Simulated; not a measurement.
The system is TiAu4.

```
Au Ti
1.0
    -3.27483    3.27483    1.98183
     3.27483   -3.27483    1.98183
     3.27483    3.27483   -1.98183
Au Ti
4 1
Direct
  0.39513 0.20714 0.60227
  0.60487 0.79286 0.39773
  0.79286 0.39513 0.18799
  0.20714 0.60487 0.81201
  0.00000 0.00000 0.00000
```

The cell comes from a database or a generator and needn't be the stable form of this composition.

```yaml
Program: an electronic-structure code
Task: single point
Functional: PBE
Potentials_or_basis: built-in PAW
Cutoff: "420 eV (not typed: the program's choice for these potentials)"
k_mesh: 8 × 8 × 8
Occupations: fermi-dirac, width 0.05 eV
Spin: no spin polarisation
```

On this cell: pressure 3.3 GPa; largest force 0.041 eV/Å; band gap on the k mesh none (metal or under the smearing width).

The same run follows on a disturbed copy (atoms moved at random, drawn with an rms of 0.05 Å):

```xyz
5
Lattice="-3.2748 3.2748 1.9818 3.2748 -3.2748 1.9818 3.2748 3.2748 -1.9818" Properties=species:S:1:pos:R:3 pbc="T T T"
Au    1.3488    2.6357    0.0104
Au    1.8715    0.6992    2.0183
Au   -0.7327    1.8867    1.9717
Au    3.9546    1.3743    0.0218
Ti   -0.0125    0.0179    0.0380
```

Q: What changes?

A: The energy (extrapolated to zero smearing) moves by +8.1 meV/atom; pressure 3.9 GPa; largest force 0.732 eV/Å; band gap on the k mesh none (metal or under the smearing width).

Forces on the atoms (eV/Å):
```
Au  -0.238 -0.441  0.128
Au   0.246  0.097 -0.132
Au   0.391  0.550  0.285
Au  -0.392 -0.146 -0.101
Ti  -0.007 -0.061 -0.179
```

Stress tensor (GPa, compression positive):
```
3.71 0.52 0.21
0.52 4.18 0.20
0.21 0.20 3.81
```

Cost: of two timed runs behind this (PBE single point; inputs of 5 atoms), the shorter took 7.5 s of wall time and the longer 42 s, on 2 threads of Arm Neoverse V1. Launch command: `dft run input.yaml --threads 2 --pin off --max-ram 5120MiB --backend cpu --events-out ev --progress --plain --runs-dir out`. The hosts were shared, and the program was a development build.
